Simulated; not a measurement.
# EuCo2As2 (I4/mmm): notebook

One crystal, EuCo2As2, is run at these levels: PBEsol; tasks: single point.

Everything below comes from runs of the program. Logs are shortened: lines on timing, memory, paths and dates and some standing lists are left out, and cuts for length are marked.

**1. The crystal as given**

It takes space group I4/mmm (No. 139, tetragonal). The conventional cell has a = 4.024 Å, b = 4.024 Å, c = 10.417 Å, α = 90.00°, β = 90.00°, γ = 90.00°. Eu (site symmetry 4/mmm) is surrounded by 8 As at 3.20 Å and 8 Co at 3.29 Å. As (site symmetry 4mm) has 4 Co at 2.32 Å as nearest neighbours. Co (site symmetry -4m2) is surrounded by 4 As at 2.32 Å.

The cell is a database's computed one.

**2. Single point, PBEsol, collinear spin, antiferromagnetic start**

input.yaml

```yaml
crystal:
  lattice:
    - [-2.01194419, 2.01194419, 5.20845008]
    - [2.01194419, -2.01194419, 5.20845008]
    - [2.01194419, 2.01194419, -5.20845008]
  atoms:
    - { symbol: Eu, position: [0.0, 0.0, 0.0], spin: 7.0 }
    - { symbol: As, position: [0.63992851, 0.63992851, 0.0] }
    - { symbol: As, position: [0.36007149, 0.36007149, 0.0] }
    - { symbol: Co, position: [0.25, 0.75, 0.5], spin: -2.0 }
    - { symbol: Co, position: [0.75, 0.25, 0.5], spin: 2.0 }
hamiltonian:
  xc: pbesol
  pseudopotentials: { kind: paw }
magnetization:
  spin_polarized: true
kpoints:
  mp_grid: { grid: [9, 9, 9] }
scf:
  occupations: { method: fermi_dirac, width: 0.05 }
output:
  forces: true
  stress: true
  eigenvalues: true
```

Potentials or basis: built-in PAW.

Command:

```bash
$ dft run input.yaml --threads 2 --pin off --max-ram 5632MiB --backend cpu --events-out ev --progress --plain --runs-dir out
```

Output:

```text
Warning: RAYON_NUM_THREADS=2 ignored (pool sized by the plan → 2); use --threads N
basis.fft_grid_basis auto: the FFT boxes are laid along the combinations [[1, 0, 1], [0, 1, 1], [0, 0, 1]] of the cell's own vectors, 4.024, 4.024 and 5.935 Å long. The dense box has 27×27×40 points. Along the cell's own vectors, as sized, it would have 40×40×40, 2.19 times as many. Of the 8 symmetry operations that the crystal satisfies within crystal.symmetry.tolerance (time reversal apart; of a slab, those that keep its plane) the dense box along the cell's own vectors carries 8, and the one as laid loses 6 of those. basis.fft_grid_basis: typed keeps the cell's own vectors: state it where this run's energies or levels are differenced outside the engine with another run's, or held beside a run that keeps those vectors.
Engine: dft, aarch64-unknown-linux-gnu
Pseudopotentials: kind: paw
Pseudopotential: Eu, paw, valence charge 17, recommended cutoff 420 eV (normal), Eu.paw
Pseudopotential: As, paw, valence charge 15, recommended cutoff 420 eV (normal), As.paw
Pseudopotential: Co, paw, valence charge 17, recommended cutoff 420 eV (normal), Co.paw
Functional definition: PBEsol
  exchange = pbesol_x
  correlation = pbesol_c
Crystal: 5 atoms, lattice volume = 84.334 Å³
Basis set: ecut = 420 eV, 1645 PW (Γ), FFT grids on a1+a3, a2+a3, a3, exchange–correlation on 54×54×80 points (8 copies of the dense FFT grid, shifted against one another)
Bands: 56, of which v1, the nominal top of the filled ones, is band 41 counted from 1 (40 counted from 0)
Symmetry: 8 space group operations
Space group: I-4m2 (ITA 119), of the structure as read, at distance tolerance 4.4e-5 Å
Magnetic group: BNS 119.315 (UNI 975), of the structure as read, at distance tolerance 4.4e-5 Å
k-points: 75 of 729 (time reversal used)
Non-local potential: Eu, projectors of the file, l = 0: 3, l = 1: 2, l = 2: 2, l = 3: 3
Non-local potential: As, projectors of the file, l = 0: 2, l = 1: 2, l = 2: 3, l = 3: 1
Non-local potential: Co, projectors of the file, l = 0: 3, l = 1: 2, l = 2: 3, l = 3: 1
PAW form: soft (Blöchl's): semilocal exchange-correlation on the pseudo side does not see the compensation charge
PAW frozen core: Eu, regenerated for the run's functional, and the local potential with it (the file was generated under x = pbe(κ = 0.804, μ = 0.2195149727645171), c = pbe(β = 0.06672455060314922))
PAW frozen core: As, regenerated for the run's functional, and the local potential with it (the file was generated under x = pbe(κ = 0.804, μ = 0.2195149727645171), c = pbe(β = 0.06672455060314922))
PAW frozen core: Co, regenerated for the run's functional, and the local potential with it (the file was generated under x = pbe(κ = 0.804, μ = 0.2195149727645171), c = pbe(β = 0.06672455060314922))
PAW one-centre angular grid: Eu, 590 points (default); XC on 64 Gauss nodes
PAW one-centre angular grid: As, 590 points (default); XC on 64 Gauss nodes
PAW one-centre angular grid: Co, 590 points (default); XC on 64 Gauss nodes
Initial density: superposition of atomic densities (chi_scale 0.1, normalization cell)
Starting moments: Σ|m| = 11 μB on 3 of 5 sites
Initial wavefunctions: pseudopotential atomic-orbital guess
Functional: x = pbesol(κ = 0.804, μ = 0.12345679012345678), c = pbesol(β = 0.046)
iter 1 solved again at ethr=1.37e-3 eV; its pass at ethr=3.10e-3 eV (dr2=1.11e0 eV) is discarded
SCF iter   1: F=—  HF=-28477.270594 eV  |F-HF|=—  |Δ(HF+E_count)|=         —  Δρ=1.18e-1 (↑1.03e-1 ↓1.18e-1)  dr2=1.12e0  dr2_m=9.10e0  M=7.940 μB ∫|m|=8.153 μB  β_m=0.30  ethr=1.37e-3  ⟨swp⟩=1.5  Hψ=40755  notcnv=0
Mixer restart at iter 1: flushing history
preconditioner: auto → Kerker (q_TF=auto, 2.710 Å⁻¹)  [metal: Δε(μ)=0.009 eV  Ē_g=9.628 eV  σ=0.050 eV  W_gap=0.05  n_scr=32 (ndim 8)  ℏωp=26.5 eV  f_vac=0.000  D(μ)=7.65/eV (n_scr^D=102)]
spin=Collinear: Kerker preconditioning applied to the charge; magnetization (m = ρ↑ − ρ↓) channel mixes plain (no charge-response kernel on spin).
SCF iter   2: F=—  HF=-28477.358559 eV  |F-HF|=—  |Δ(HF+E_count)|=   8.80e-2  Δρ=9.30e-2 (↑9.30e-2 ↓8.58e-2)  dr2=1.17e0  dr2_m=6.05e0  M=7.980 μB ∫|m|=8.058 μB  β_m=0.65  ethr=1.37e-3  ⟨swp⟩=2.5  Hψ=12328  notcnv=0
SCF iter   3: F=—  HF=-28480.330757 eV  |F-HF|=—  |Δ(HF+E_count)|=    2.97e0  Δρ=4.64e-2 (↑3.67e-2 ↓4.64e-2)  dr2=7.22e-1  dr2_m=1.11e0  M=8.168 μB ∫|m|=8.243 μB  β_m=0.82  ethr=1.37e-3  ⟨swp⟩=3.0  Hψ=18556  notcnv=0  defer=744
[... 23 lines left out ...]
SCF iter  26: F=—  HF=-28480.059052 eV  |F-HF|=—  |Δ(HF+E_count)|=         —  Δρ=5.86e-6 (↑5.86e-6 ↓3.19e-6)  dr2=8.41e-8  dr2_m=6.64e-9  M=8.374 μB ∫|m|=8.491 μB  ethr=2.91e-10  ⟨swp⟩=2.1  Hψ=13475  notcnv=0  defer=831
Mixer restart at iter 26: flushing history
SCF iter  27: F=—  HF=-28480.059052 eV  |F-HF|=—  |Δ(HF+E_count)|=         —  Δρ=2.17e-5 (↑1.69e-5 ↓2.17e-5)  dr2=8.99e-7  dr2_m=2.77e-8  M=8.374 μB ∫|m|=8.492 μB  β_m=0.77  ethr=2.82e-9  ⟨swp⟩=3.6  Hψ=22959  notcnv=0  defer=720
SCF iter  28: F=—  HF=-28480.059052 eV  |F-HF|=—  |Δ(HF+E_count)|=   1.02e-7  Δρ=3.05e-5 (↑3.05e-5 ↓2.90e-5)  dr2=1.64e-6  dr2_m=9.26e-9  M=8.374 μB ∫|m|=8.491 μB  β_m=0.55  ethr=1.11e-9  ⟨swp⟩=2.0  Hψ=15926  notcnv=0  defer=720
SCF iter  29: F=—  HF=-28480.059052 eV  |F-HF|=—  |Δ(HF+E_count)|=   1.99e-7  Δρ=2.77e-6 (↑2.77e-6 ↓2.12e-6)  dr2=2.91e-8  dr2_m=5.43e-10  M=8.374 μB ∫|m|=8.492 μB  β_m=0.68  ethr=1.11e-9  ⟨swp⟩=2.0  Hψ=13792  notcnv=0  defer=720
SCF iter  30: F=—  HF=-28480.059052 eV  |F-HF|=—  |Δ(HF+E_count)|=   1.44e-9  Δρ=3.43e-6 (↑2.82e-6 ↓3.43e-6)  dr2=2.76e-8  dr2_m=5.97e-10  M=8.374 μB ∫|m|=8.492 μB  β_m=0.68  ethr=3.59e-11  ⟨swp⟩=2.1  Hψ=14112  notcnv=0  defer=720
SCF iter  31: F=-28480.059052 eV  HF=-28480.059052 eV  |F-HF|=8.21e-8  |Δ(HF+E_count)|=   3.03e-9  Δρ=7.27e-6 (↑3.42e-6 ↓7.27e-6)  dr2=9.11e-8  dr2_m=3.10e-9  M=8.374 μB ∫|m|=8.492 μB  ethr=3.41e-11  ⟨swp⟩=8.9  Hψ=35675  notcnv=0
SCF 1 converged in 31 iterations: F = -28480.059052 eV  dr2 = 9.11e-8
SCF converged after 31 iterations
Magnetization: 8.3740 μB (44.6870 up, 36.3130 down)
Absolute magnetization: 8.4931 μB (∫|ρ↑−ρ↓|, with the PAW one-centre terms)
Spin contamination: 0.0383 ħ² per cell (⟨S²⟩ above its minimum at these occupations)
Per-site moments (μB) at R_I (Å): [(6.694897886875414, 1.3187424848012084), (-0.003385555879164789, 0.9552398795304144), (-0.003385555879164754, 0.9552398795304142), (0.7225172856177172, 0.9552398795304142), (0.7225495822359743, 0.9552398795304142)]
Free energy (F): -28480.059052 eV
Harris-Foulkes:  -28480.059052 eV  (|F-HF|=8.21e-8)
Internal energy: -28480.022050 eV  (E = F + TS)
E sigma→0 (E₀):  -28480.040551 eV
Entropy (-TS):   -0.037002 eV (-7.400 meV/atom)
Fermi energy:    15.145252 eV
--- Per-component energies (eV) ---
  E_band       = -873.749082
  E_kinetic    = 1477.556203
  E_local      = -12022.344163  (includes V_loc(G=0)·N_el)
  E_nonlocal   = 53.839540
  E_hartree    = 5569.581484
  E_xc         = -653.150314
  E_vxc        = -775.724525  (∫ρ·V_xc dr)
  E_paw        = -12843.413552  (= ΣΔE_a)
  E_vpaw       = -746.242648  (= ΣTr[D̂ρ^β])
  E_aug_tail   = 0.000179  (compensation charges beyond the density's cutoff)
  E_ewald      = -10064.987953
  E_core_change = 2.896527  (= ΣΔE_core)
  E_smearing   = -0.037002  (= −TS)
  E_closure    = -0.000000  (closes the sum)
  Σ components = -28480.059052   (vs F -28480.059052, Δ=0.00e0)
--- Forces (eV/Å), atoms counted from 1 ---
  atom   1  Eu    -0.00000000     0.00000000     0.00000000
  atom   2  As    -0.00000000     0.00000000    -0.20676620
  atom   3  As     0.00000000     0.00000000     0.20676620
  atom   4  Co     0.00000000    -0.00000000     0.00000000
  atom   5  Co    -0.00000000     0.00000000    -0.00000000
  max |Σ_I F_I| component: 2.78e-17 eV/Å
--- Stress (GPa, compression-positive) ---
       -4.466186       0.000000       0.000000
        0.000000      -4.466186       0.000000
        0.000000       0.000000      -3.307580
  P = ⅓ Tr σ = -4.0800 GPa (-40.800 kbar)
--- Band table (eV; the first three rows and the last of 150) ---
  k-point 0 ↑: bands = ["-79.7454", "-79.7390", "-43.3200", "-43.3200", "-43.2807", "-43.2807", "-42.9925", "-42.9843", "-26.0133", "-20.7339", "-20.7205", "-20.7205", "-20.7154", "-20.7154", "-20.7119", "-20.6681", "-20.6666", "-20.6546", "-20.6512", "-4.7694", "-4.7218", "-4.7218", "1.8324", "4.4481", "8.8513", "11.2408", "11.2408", "11.6336", "11.7288", "11.7288", "11.8724", "13.4406", "13.6819", "13.9187", "13.9656", "13.9656", "14.1815", "14.6671", "14.6671", "14.7822", "14.8182", "14.8289", "14.8487", "14.8669", "14.8669", "16.8115", "16.8115", "17.7258", "18.7208", "18.7493", "18.9865", "19.6579", "20.5071", "20.5071", "20.6906", "24.2389"]
  k-point 1 ↑: bands = ["-79.7450", "-79.7393", "-43.3206", "-43.3150", "-43.2859", "-43.2803", "-42.9920", "-42.9848", "-26.0115", "-20.7339", "-20.7210", "-20.7206", "-20.7157", "-20.7153", "-20.7118", "-20.6677", "-20.6665", "-20.6545", "-20.6514", "-4.7612", "-4.7560", "-4.7434", "2.0233", "4.4056", "9.0375", "10.8282", "11.2380", "11.2616", "11.7040", "11.8510", "11.9965", "13.4342", "13.6549", "13.7566", "13.7932", "13.8698", "14.3976", "14.6409", "14.6855", "14.7409", "14.7935", "14.8276", "14.8501", "14.8608", "14.9051", "15.8840", "17.3101", "18.2026", "18.3160", "19.4661", "19.7468", "19.9612", "19.9912", "20.5098", "21.4340", "22.5338"]
  k-point 2 ↑: bands = ["-79.7441", "-79.7403", "-43.3220", "-43.3023", "-43.2990", "-43.2792", "-42.9907", "-42.9859", "-26.0067", "-20.7340", "-20.7222", "-20.7209", "-20.7164", "-20.7150", "-20.7115", "-20.6668", "-20.6662", "-20.6541", "-20.6519", "-4.8273", "-4.7979", "-4.7417", "2.4918", "4.3294", "9.2147", "10.2984", "10.4195", "11.3268", "11.9178", "11.9996", "12.1825", "13.2858", "13.4812", "13.5699", "13.6514", "13.6610", "14.5287", "14.5345", "14.7382", "14.7489", "14.8010", "14.8366", "14.8524", "14.8641", "14.8653", "15.1981", "18.1972", "18.3375", "18.3663", "18.4328", "19.5683", "19.7586", "20.3900", "21.7713", "22.7481", "22.8576"]
  k-point 74 ↓: bands = ["-78.8943", "-78.8880", "-42.4190", "-42.4189", "-42.3807", "-42.3806", "-42.3026", "-42.2945", "-23.0205", "-20.7375", "-20.7232", "-20.7230", "-20.7144", "-20.7142", "-20.7137", "-20.6680", "-20.6651", "-20.6543", "-20.6525", "-2.6657", "-2.5202", "-2.4691", "2.9606", "3.2479", "9.9362", "11.3699", "11.5282", "11.5706", "11.7296", "12.1882", "12.8795", "13.6228", "14.3564", "14.4253", "14.6661", "15.4209", "15.5102", "15.8768", "16.7058", "17.3894", "17.7666", "18.2505", "18.6059", "18.8530", "18.9505", "19.3122", "19.4985", "19.5042", "19.5716", "19.6342", "19.8516", "19.8603", "20.1491", "21.7901", "22.0090", "22.4378"]
```

It took 2.1 min on 2 threads of Arm Neoverse V2, shared host; peak memory 0.96 GiB.

Results:

- Free energy: -28480.0591 eV
- Pressure: -4.1 GPa
- Largest force: 0.207 eV/Å
- Band gap on the k mesh: none (metal or under the smearing width)
- Net moment: 8.37 μB per cell
- Absolute moment: 8.49 μB per cell
- Site moments: Eu +6.69; As -0.00; Co +0.72 μB

Forces in eV/Å, atoms in the order of the input:
```
Eu   0.000  0.000  0.000
As   0.000  0.000 -0.207
As   0.000  0.000  0.207
Co   0.000  0.000  0.000
Co   0.000  0.000  0.000
```

Caveat: spin-orbit coupling is left out, which moves the levels of the heavy elements; without U or exact exchange the f levels are misplaced, which can close gaps and shift moments and volumes; the PAW data sets come from PBE, with cores solved anew for the run's functional, which leaves a small shift of forces and pressure; the starting moments weren't kept.

**3. Single point, PBEsol, collinear spin, ferrimagnetic start**

input.yaml, as its differences from that of step 2:

```diff
@@ -9,3 +9,3 @@
     - { symbol: As, position: [0.36007149, 0.36007149, 0.0] }
-    - { symbol: Co, position: [0.25, 0.75, 0.5], spin: -2.0 }
+    - { symbol: Co, position: [0.25, 0.75, 0.5], spin: -1.0 }
     - { symbol: Co, position: [0.75, 0.25, 0.5], spin: 2.0 }
@@ -24 +24,5 @@
   eigenvalues: true
+  write_density: true
+  write_potential: true
+  elf: true
+  volumetric_format: npy
```

Potentials or basis: built-in PAW.

Command:

```bash
$ dft run input.yaml --threads 2 --pin off --max-ram 5632MiB --backend cpu --events-out ev --progress --plain --runs-dir out
```

It took 2.5 min on 2 threads of Arm Neoverse V2, shared host; peak memory 0.97 GiB.

Results (log left out):

| Item | Value |
| --- | --- |
| Free energy | -28480.0591 eV |
| Pressure | -4.1 GPa |
| Largest force | 0.207 eV/Å |
| Band gap on the k mesh | none (metal or under the smearing width) |
| Net moment | 8.37 μB per cell |
| Absolute moment | 8.49 μB per cell |
| Site moments | Eu +6.69; As -0.00; Co +0.72 μB |

Forces on the atoms (eV/Å):
```
Eu   0.000  0.000  0.000
As   0.000  0.000 -0.207
As   0.000  0.000  0.207
Co   0.000  0.000  0.000
Co   0.000  0.000  0.000
```

Stress tensor (GPa, compression positive):
```
-4.47  0.00  0.00
 0.00 -4.47  0.00
 0.00  0.00 -3.31
```

Levels at points of the mesh, in eV from the Fermi level:
Spin up:
```
           k point  band 43  band 44  band 45  band 46  band 47  band 48
(0.00, 0.00, 0.00)    -0.30    -0.28    -0.28     1.67     1.67     2.58
```
Spin down:
```tsv
k point	band 34	band 35	band 36	band 37	band 38	band 39
(0.00, 0.00, 0.00)	-0.73	-0.63	-0.63	0.29	0.33	1.73
```

Caveat: spin-orbit coupling is left out, which moves the levels of the heavy elements; without U or exact exchange the f levels are misplaced, which can close gaps and shift moments and volumes; the PAW data sets come from PBE, with cores solved anew for the run's functional, which leaves a small shift of forces and pressure; the starting moments weren't kept. The state reached can hang on the start; a lower one may exist.

**4. Single point, PBEsol, collinear spin, random start**

input.yaml

```yaml
crystal:
  lattice:
    - [-2.01194419, 2.01194419, 5.20845008]
    - [2.01194419, -2.01194419, 5.20845008]
    - [2.01194419, 2.01194419, -5.20845008]
  atoms:
    - { symbol: Eu, position: [0.0, 0.0, 0.0], spin: -2.0 }
    - { symbol: As, position: [0.63992851, 0.63992851, 0.0] }
    - { symbol: As, position: [0.36007149, 0.36007149, 0.0] }
    - { symbol: Co, position: [0.25, 0.75, 0.5], spin: 1.56 }
    - { symbol: Co, position: [0.75, 0.25, 0.5], spin: 0.96 }
hamiltonian:
  xc: pbesol
  pseudopotentials: { kind: paw }
magnetization:
  spin_polarized: true
kpoints:
  mp_grid: { grid: [9, 9, 9] }
scf:
  occupations: { method: fermi_dirac, width: 0.05 }
output:
  forces: true
  stress: true
  eigenvalues: true
```

Command:

```bash
$ dft run input.yaml --threads 2 --pin off --max-ram 5632MiB --backend cpu --events-out ev --progress --plain --runs-dir out
```

Wall time 76 s (2 threads of Arm Neoverse V2, shared host); peak memory 0.72 GiB.

It converged, with:

* Free energy: -28480.0314 eV
* Pressure: -4.0 GPa
* Largest force: 0.187 eV/Å
* Band gap on the k mesh: none (metal or under the smearing width)
* Net moment: -5.36 μB per cell
* Absolute moment: 8.40 μB per cell
* Site moments: Eu -6.66; As +0.02; Co +0.71 μB

Forces on the atoms (eV/Å):
```
Eu   0.000  0.000  0.000
As   0.000  0.000 -0.187
As   0.000  0.000  0.187
Co   0.000  0.000  0.000
Co   0.000  0.000  0.000
```

Stress tensor (GPa, compression positive):
```
-4.42  0.00  0.00
 0.00 -4.42  0.00
 0.00  0.00 -3.15
```

Levels at points of the mesh, in eV from the Fermi level:
Spin up:
```csv
k point,band 35,band 36,band 37,band 38,band 39,band 40
"(0.00, 0.00, 0.00)",-1.13,-1.13,-0.95,0.29,1.41,1.41
```
Spin down:
| k point | band 41 | band 42 | band 43 | band 44 | band 45 | band 46 |
| --- | --- | --- | --- | --- | --- | --- |
| (0.00, 0.00, 0.00) | -0.28 | -0.28 | -0.27 | -0.16 | 0.28 | 1.97 |

Caveat: spin-orbit coupling is left out, which moves the levels of the heavy elements; without U or exact exchange the f levels are misplaced, which can close gaps and shift moments and volumes; the PAW data sets come from PBE, with cores solved anew for the run's functional, which leaves a small shift of forces and pressure. The state reached can hang on the start; a lower one may exist.

**5. Single point, PBEsol, collinear spin, ferromagnetic start**

input.yaml, as its differences from that of step 4:

```diff
@@ -6,7 +6,7 @@
   atoms:
-    - { symbol: Eu, position: [0.0, 0.0, 0.0], spin: -2.0 }
+    - { symbol: Eu, position: [0.0, 0.0, 0.0], spin: 8.5 }
     - { symbol: As, position: [0.63992851, 0.63992851, 0.0] }
     - { symbol: As, position: [0.36007149, 0.36007149, 0.0] }
-    - { symbol: Co, position: [0.25, 0.75, 0.5], spin: 1.56 }
-    - { symbol: Co, position: [0.75, 0.25, 0.5], spin: 0.96 }
+    - { symbol: Co, position: [0.25, 0.75, 0.5], spin: 3.5 }
+    - { symbol: Co, position: [0.75, 0.25, 0.5], spin: 3.5 }
 hamiltonian:
```

Command:

```bash
$ dft run input.yaml --threads 2 --pin off --max-ram 5632MiB --backend cpu --events-out ev --progress --plain --runs-dir out
```

It took 56 s on 2 threads of Arm Neoverse V2, shared host; peak memory 0.98 GiB.

The run converged. Its results:

```
Free energy            : -28480.0591 eV
Pressure               : -4.1 GPa
Largest force          : 0.207 eV/Å
Band gap on the k mesh : none (metal or under the smearing width)
Net moment             : 8.37 μB per cell
Absolute moment        : 8.49 μB per cell
Site moments           : Eu +6.69; As -0.00; Co +0.72 μB
```

Forces in eV/Å, atoms in the order of the input:
```
Eu   0.000  0.000  0.000
As   0.000  0.000 -0.207
As   0.000  0.000  0.207
Co   0.000  0.000  0.000
Co   0.000  0.000  0.000
```

Stress tensor (GPa, compression positive):
```
-4.47  0.00  0.00
 0.00 -4.47  0.00
 0.00  0.00 -3.31
```

Levels at points of the mesh, in eV from the Fermi level:
Spin up:
```
           k point  band 41  band 42  band 43  band 44  band 45  band 46  band 47  band 48  band 49  band 50
(0.00, 0.00, 0.00)    -0.33    -0.32    -0.30    -0.28    -0.28     1.67     1.67     2.58     3.58     3.60
```
Spin down:
```tsv
k point	band 34	band 35	band 36	band 37	band 38	band 39
(0.00, 0.00, 0.00)	-0.73	-0.63	-0.63	0.29	0.33	1.73
```

Caveat: spin-orbit coupling is left out, which moves the levels of the heavy elements; without U or exact exchange the f levels are misplaced, which can close gaps and shift moments and volumes; the PAW data sets come from PBE, with cores solved anew for the run's functional, which leaves a small shift of forces and pressure. The state reached can hang on the start; a lower one may exist.

**6. The runs side by side**

| spin | gap on the mesh (eV) | pressure (GPa) | moment (μB) | largest force (eV/Å) |
| --- | --- | --- | --- | --- |
| collinear, antiferromagnetic start | none | -4.1 | 8.37 | 0.21 |
| collinear, ferrimagnetic start | none | -4.1 | 8.37 | 0.21 |
| collinear, random start | none | -4.0 | 5.36 | 0.19 |
| collinear, ferromagnetic start | none | -4.1 | 8.37 | 0.21 |

Alike in all rows: task single point; level PBEsol; potentials or basis built-in PAW; cell as given; k mesh 9 × 9 × 9; cutoff (eV) 420; smearing fermi-dirac 0.05 eV.

Every run on the cell as given and a fine mesh finds a metal.

Caveats: spin-orbit coupling is left out, which moves the levels of the heavy elements; without U or exact exchange the f levels are misplaced, which can close gaps and shift moments and volumes; the PAW data sets come from PBE, with cores solved anew for the run's functional, which leaves a small shift of forces and pressure; the starting moments weren't kept (some runs).

Absolute energies hang on the potentials; compare differences alone.
